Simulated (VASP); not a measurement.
The system is Na2H6PtO6.

```xyz
15
Lattice="5.9177 0.0000 0.0000 -2.9588 5.1249 0.0000 0.0000 0.0000 4.6162" Properties=species:S:1:pos:R:3 pbc="T T T"
Na    2.9588    1.7083    4.4045
Na    0.0000    3.4166    0.2117
H     0.1341    1.6636    2.7390
H    -1.5852    4.1770    2.7390
H     1.4511    4.4092    2.7390
H     2.8248    3.4613    1.8773
H     4.5440    0.9479    1.8773
H     1.5077    0.7157    1.8773
Pt    0.0000    0.0000    0.0000
O     0.7811    1.5104    3.4704
O    -2.0413    3.6932    3.4704
O     1.2603    5.0461    3.4704
O     2.1778    3.6145    1.1458
O     5.0002    1.4316    1.1458
O     1.6986    0.0788    1.1458
```

The cell comes from a database or a generator and needn't be the stable form of this composition.

Program: VASP 6.6.1. Alike in all runs: task electric field gradients; no spin polarisation; cell as given; k mesh 5 × 5 × 5; cutoff (eV) 520; smearing fermi-dirac 0.02 eV.

Q: Order these runs on this cell by their pressure, lowest first.
A. level PBE; potentials or basis VASP PAW PBE potentials, release 64 (Na_pv, H, Pt, O)
B. level r2SCAN; potentials or basis VASP PAW PBE potentials, release 64 (Na_pv, H, Pt, O)
C. level LDA; potentials or basis VASP PAW LDA potentials, release 64 (Na_pv, H, Pt, O)

A: C (-6.5 GPa), B (-4.2 GPa), A (-0.3 GPa).

Caveats: the PAW data sets were made with another functional, which shifts forces and pressure a little (some runs).

Timing: 3 timed runs behind this (inputs of 15 atoms) needed 3.2 to 9.9 min of wall time each, on one MPI rank of AMD EPYC 9R45 (Zen 5). Launch command: `mpirun -np 1 vasp_std > vasp.out`. The hosts were shared with other jobs.
